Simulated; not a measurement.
# MgS (Niningerite) under changes of volume

One of the cells (17.609 Å³/atom); the others are scaled copies at fixed shape and fractional positions:

```
CELL_PARAMETERS angstrom
0.00000 2.60165 2.60165
2.60165 0.00000 2.60165
2.60165 2.60165 0.00000
ATOMIC_POSITIONS crystal
S 0.50000 0.50000 0.50000
Mg 0.00000 0.00000 0.00000
```

| Property | Result |
| --- | --- |
| Program | unnamed code |
| Functional | r2SCAN |
| Potentials or basis | all-electron LAPW, scalar-relativistic |
| Cutoff | 184 eV (chosen from the basis error) |
| Basis error allowed | 0.001 eV/atom |
| k mesh | 9 × 9 × 9 |
| Occupations | fermi-dirac, width 0.05 eV |
| Spin | no spin polarisation |

```csv
volume (Å³/atom),energy over the lowest point (meV/atom),pressure (GPa),gap on the mesh (eV)
16.553,17.22,5.5,3.73
16.905,7.33,3.5,3.68
17.257,1.73,1.6,3.64
17.609,0.00,0.0,3.59
17.962,1.79,-1.6,3.55
18.314,6.75,-2.9,3.51
18.666,?,?,?
```

**Question.** What does the run at 18.666 Å³/atom give?

**Answer.** Energy over the lowest point 14.58 meV/atom; pressure -4.2 GPa; gap on the mesh 3.46 eV.

Worked out: A Birch-Murnaghan fit of order 3 (a polynomial in V^(-2/3)) to the other rows has its minimum at 17.60 Å³/atom with B0 = V·E''(V) = 80 GPa and B' = 4.0. It gives 14.58 meV/atom at 18.666 Å³/atom, against the run's 14.58, and -dE/dV = -4.2 GPa, against -4.2. A straight line through the other rows of the gap, of slope -2.18 eV per unit of ln V, extrapolates to 3.47 eV, against the run's 3.46.

Energies are extrapolated to zero smearing.

Caveats: an odd mesh through Γ misses points on the zone boundary, where band edges often lie.

Time and hardware: 7 timed runs behind this (r2SCAN single point; inputs of 2 atoms) needed 1.6 to 1.8 s of wall time each (median 1.7 s), on one thread of AMD EPYC 9B45 (Zen 5). Launch command: `dft run input.yaml --threads 1 --pin off --max-ram 3072MiB --backend cpu --events-out ev --progress --plain --runs-dir out`. The hosts were shared with other jobs. The program was a development build.
